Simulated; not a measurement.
# Settings compared: La3Tl

The command:

```bash
dft run input.yaml --threads 1 --pin off --max-ram 2560MiB --backend cpu --events-out ev --progress --plain --runs-dir out
```

input.yaml:

```yaml
crystal:
  lattice:
    - [5.127787, 0.0, 0.0]
    - [0.0, 5.127787, 0.0]
    - [0.0, 0.0, 5.127787]
  atoms:
    - { symbol: Tl, position: [0.0, 0.0, 0.0] }
    - { symbol: La, position: [0.0, 0.5, 0.5] }
    - { symbol: La, position: [0.5, 0.0, 0.5] }
    - { symbol: La, position: [0.5, 0.5, 0.0] }
  symmetry: { tolerance: 0.0003 }
kpoints:
  mp_grid: { grid: [4, 4, 4], shift: [0, 0, 0] }
magnetization:
  spin_polarized: false
scf:
  occupations: { method: fermi_dirac }
hamiltonian:
  pseudopotentials: { kind: paw }
  xc: r2scan
basis:
  ecutwfc: 500
output:
  forces: true
  stress: true
  eigenvalues: true
  write_density: true
  write_potential: true
  elf: true
  volumetric_format: npy
relax:
  max_steps: 40
  cell: {}
```

Origin of the cell: a database entry, scaled a little.

The smearing width isn't typed, so it takes its default of 0.1 eV.

Output of this run (shortened):

```
Pseudopotentials: kind: paw
Pseudopotential: Tl, paw, valence charge 13, recommended cutoff 500 eV (meta_gga), Tl.paw
Pseudopotential: La, paw, valence charge 11, recommended cutoff 500 eV (meta_gga), La.paw
Functional definition: r2SCAN
  exchange = r2scan_x(k0 = k0, k1 = k1, a1 = a1)
  correlation = r2scan_c
Crystal: 4 atoms, lattice volume = 134.831 Å³
Basis set: ecut = 500 eV, 3407 PW (Γ), exchange–correlation on 160×160×160 points (64 copies of the dense FFT grid, shifted against one another)
Bands: 28, of which v1, the nominal top of the filled ones, is band 23 counted from 1 (22 counted from 0)
Symmetry: 48 space group operations
Space group: Pm-3m (ITA 221), of the structure as read, at distance tolerance 1.5e-3 Å
[… 7 lines left out …]
Initial density: superposition of atomic densities (neutral atoms: chi_scale 0, normalization atom), corrected by the library's trained network
Functional: x = r2scan, c = r2scan; τ floored in thin density (d = 2e-4 eV/Å³)
SCF iter   1: F=—  HF=-30253.731023 eV  Δρ=8.91e-3  dr2=1.50e-1  dr2_τ=2.55e-2
SCF iter   2: F=—  HF=-30253.915845 eV  Δρ=4.56e-3  dr2=5.40e-2  dr2_τ=1.42e-3
SCF iter   3: F=—  HF=-30253.906059 eV  Δρ=9.85e-4  dr2=2.66e-3  dr2_τ=1.40e-4
SCF iter   4: F=—  HF=-30253.906746 eV  Δρ=4.58e-4  dr2=5.66e-4  dr2_τ=3.58e-6
SCF iter   5: F=—  HF=-30253.906884 eV  Δρ=1.07e-4  dr2=3.27e-5  dr2_τ=2.51e-7
SCF iter   6: F=—  HF=-30253.906899 eV  Δρ=4.28e-5  dr2=4.61e-6  dr2_τ=1.90e-8
SCF iter   7: F=—  HF=-30253.906900 eV  Δρ=2.09e-5  dr2=1.27e-6  dr2_τ=4.77e-9
SCF iter   8: F=—  HF=-30253.906900 eV  Δρ=6.70e-6  dr2=1.26e-7  dr2_τ=5.62e-10
SCF iter   9: F=-30253.906900 eV  HF=-30253.906900 eV  Δρ=1.27e-6  dr2=2.54e-9  dr2_τ=9.29e-11
relax step   1: F+E_penalty+E_count = -30253.906900 eV  Δ(F+E_penalty+E_count) = +0.000e0 eV  max|allowed force component| = 0.0 eV/Å  Δτ_max = 0.0000 Å  P = -1.209 GPa  Ω = 134.831 Å³  (9 SC […]
relax step   2: F+E_penalty+E_count = -30253.924346 eV  Δ(F+E_penalty+E_count) = -1.745e-2 eV  max|allowed force component| = 0.0 eV/Å  Δτ_max = 0.0000 Å  P = +0.037 GPa  Ω = 130.383 Å³  ener […]
relax step   3: F+E_penalty+E_count = -30253.923680 eV  Δ(F+E_penalty+E_count) = +6.662e-4 eV  max|allowed force component| = 0.0 eV/Å  Δτ_max = 0.0000 Å  P = +0.037 GPa  Ω = 130.383 Å³  stress off target by 3.71e-2 GPa […]
SCF 3 converged in 6 iterations: F = -30253.923680 eV  dr2 = 6.66e-12
basis re-selected at this cell: Δ(F+E_penalty+E_count) = +6.662e-4 eV, ΔP = -0.000 GPa vs the last step (what re-selecting the basis moved, of the pressure what is left beyond the Pulay corre […]
SCF converged after 6 iterations
Free energy (F): -30253.923680 eV
Harris-Foulkes:  -30253.923680 eV  (|F-HF|=7.28e-12)
Internal energy: -30253.716940 eV  (E = F + TS)
E sigma→0 (E₀):  -30253.820310 eV
Entropy (-TS):   -0.206741 eV (-51.685 meV/atom)
Fermi energy:    11.867032 eV
--- Per-component energies (eV) ---
  E_band       = -105.020376
  E_kinetic    = 917.077045
  E_local      = -1841.430037  (includes V_loc(G=0)·N_el)
  E_nonlocal   = 595.408567
  E_hartree    = 647.937399
  E_xc         = -614.768450
  E_vxc        = -638.839099  (∫ρ·V_xc dr)
  E_paw        = -26505.846489  (= ΣΔE_a)
  E_vpaw       = -470.275715  (= ΣTr[D̂ρ^β])
  E_aug_tail   = 0.000019  (compensation charges beyond the density's cutoff)
  E_vtau       = 37.164096  (kinetic-family band-sum trace: ∫τ·v_τ [+ j·A + Jᵃ·Aᵃ] dr)
  E_ewald      = -3453.340291
  E_core_change = 1.245298  (= ΣΔE_core)
  E_smearing   = -0.206741  (= −TS)
  Σ components = -30253.923680   (vs F -30253.923680, Δ=0.00e0)
--- Forces (eV/Å), atoms counted from 1 ---
  atom   1  Tl     0.000000     0.000000    -0.000000
  atom   2  La    -0.000000     0.000000    -0.000000
  atom   3  La    -0.000000    -0.000000    -0.000000
  atom   4  La    -0.000000    -0.000000     0.000000
  max |Σ_I F_I| component: 0.0 eV/Å
--- Stress (GPa, compression-positive) ---
        0.037097       0.000000       0.000000
        0.000000       0.037097      -0.000000
        0.000000      -0.000000       0.037097
  P = ⅓ Tr σ = 0.0371 GPa (0.371 kbar)
--- Relaxed structure (2 steps of the walk, 2 accepted, 1 SCFs on fresh bases) ---
  F+E_penalty+E_count = -30253.923680 eV   max|allowed force component| = 0.0 eV/Å   (the final SCF, on the basis selected at the relaxed cell)
  cell:  # Å, volume = 130.3832 Å³
    - [5.070770, 0.0, 0.0]
    - [0.0, 5.070770, 0.0]
    - [0.0, 0.0, 5.070770]
  atoms:
    - { symbol: Tl, position: [0.0, 0.0, 0.0] }
    - { symbol: La, position: [0.0, 0.5, 0.5] }
    - { symbol: La, position: [0.5, 0.0, 0.5] }
    - { symbol: La, position: [0.5, 0.5, 0.0] }
```

The same input was run again with these changes:

1. `scf.occupations.method` fermi_dirac → gaussian; `scf.occupations.width` default → 0.01
2. `basis.ecutwfc` 500 → "300 eV"; `scf.lower_state_search` default → standard; `kpoints.mp_grid.grid` [4, 4, 4] → [5, 5, 5]
3. `crystal.symmetry` { tolerance: 0.0003 } → { detect: false }
4. `scf.convergence.dr2_threshold` default → -1.0e-06; `scf.max_iter` default → 60

```
 run            end  SCF iterations  volume (Å³/atom)  max force component (eV/Å)  moment (μB)  ΔE(σ→0) (meV/atom)
base      converged              21             32.60                       0.000            –                   0
   1      converged              23             32.42                       0.000            –                5.21
   2      converged              57             32.66                       0.000            –               40.62
   3      converged              26             32.63                       0.004            –                0.02
   4  input refused               0                 –                           –            –                   –
```

Energies are compared only where functional, datasets, charge and starting cell are the same.

Not properties of the system: run 2 (too coarse or loose: `basis.ecutwfc` = "300 eV").

Caveats of the base run: no spin-orbit coupling, though heavy elements are present; the k mesh is coarse if the cell is a metal; the relaxation held the start's symmetry, so the end may be a saddle point.

Run 2: the cutoff lies below the datasets' advice; the end state was compared with a single point and may differ.
Run 3: the displaced walk ended near the symmetry of the start; the program displaced the start to leave a saddle point.

The base run took 28 s on 1 thread of Arm Neoverse V1, with other jobs on the host, peak memory 0.68 GiB, from the program's own first density.
